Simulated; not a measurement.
Input and command of a calculation (plane waves; scalar-relativistic PAW potentials unless the input names others):

```yaml
crystal:
  lattice:
    - [-1.73197444, 1.73197444, 2.23710578]
    - [1.73197444, -1.73197444, 2.23710578]
    - [1.73197444, 1.73197444, -2.23710578]
  atoms:
    - { symbol: Hf, position: [0.0, 0.0, 0.0] }
    - { symbol: H, position: [0.75, 0.25, 0.5] }
    - { symbol: H, position: [0.25, 0.75, 0.5] }
basis:
  ecutwfc: 420
kpoints:
  mp_grid: { grid: [16, 16, 16], kspacing: 0.3 }
hamiltonian:
  xc: pbe
scf:
  occupations: { method: gaussian, width: 0.1 }
  max_iter: 80
output:
  forces: true
  eigenvalues: true
  stress: true
```

```bash
dft run input.yaml --threads 1 --pin off --max-ram 1331MiB --backend cpu --events-out ev --progress --plain --runs-dir out
```

What is wrong with this input?

The program refuses it, because of a mesh typed together with a spacing (kpoints.mp_grid.kspacing: not typed → 0.3). Without that key it is accepted.

Abridged log:
```
Error: invalid value for `kpoints.mp_grid.kspacing`: mutually exclusive with `grid` — set one or the other
```